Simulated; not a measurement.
**How fast does In move in AlInSb₂?**

These are results of an electronic-structure code, DFT PBEsol, scalar-relativistic, plane waves, PAW, not measurements. (420 eV cutoff, 3×3×3 k-mesh, Gaussian smearing of 0.02 eV, no spin polarisation)

Host crystal, relaxed:

```xyz
4
Lattice="4.4775 0.0000 0.0000 0.0000 4.4775 0.0000 0.0000 0.0000 6.3307" Properties=species:S:1:pos:R:3 pbc="T T T"
Al    0.0000    0.0000    0.0000
In    2.2388    2.2388    3.1654
Sb    0.0000    2.2388    1.4782
Sb    2.2388    0.0000    4.8525
```

In a supercell of 16 host sites, interstitial In hops to an equivalent place, moving 4.14 Å. Climbing-image nudged elastic band at fixed cell; the order of the saddle wasn't checked, and the small cell leaves errors of about a tenth of an eV.

A cell with an odd number of electrons and no spin polarisation is a metal by construction and may be lower with spin. Spin-orbit coupling is left out, which matters for the bands and energies of heavy elements.

```
image path (Å) E − E(0) (eV)
    0      0.00          0.000
    1      1.14          0.157
    2      2.29          0.715
    3      3.58          0.518
    4      4.87          0.560
    5      6.16          0.560
    6      7.45          0.000
```

**Question.** What are the barriers forward and back, and what attempt frequency does the shape suggest?

**Answer.** Forward 0.72 eV, back 0.72 eV, the ends being level. For a sinusoidal profile E_b sin²(πx/l), with the In atom alone moving, ν = (1/l)√(E_b/2m) = 1.3×10¹² s⁻¹, within an order of magnitude of the customary 10¹³ s⁻¹; a true prefactor needs the vibrations at the minimum and at the saddle.

**Question.** With ν = 10¹³ s⁻¹, give the forward jump rate along this one path, the wait 1/k for that jump, the diffusivity D ≈ l²k and the distance √(Dt) covered in an hour at 300, 600 and 1000 K, taking the host as solid throughout.

**Answer.** k = ν exp(−E_b/k_BT):
```tsv
T (K)	k (1/s)	wait (s)	D (cm²/s)	√(Dt) in 1 h (nm)
300	9.7	0.10	1.7×10⁻¹⁴	78
600	9.9×10⁶	1.0×10⁻⁷	1.7×10⁻⁸	7.8×10⁴
1000	2.5×10⁹	4.0×10⁻¹⁰	4.3×10⁻⁶	1.2×10⁶
```

D = l²k holds for six equivalent jumps in three dimensions (z l²k/6) and is a scale otherwise. Long-range transport needs a connected net of such jumps, and traps slow it. D is that of an interstitial already there; self-diffusion in the crystal is slower by the defects' share of the sites. An error of 0.1 eV in the barrier changes k by a factor of 48 at 300 K and 3.2 at 1000 K.

Cost: 1 run of about 69 core-minutes, on Oxide Virtual Turin-like Processor (Zen 5) (shared hosts).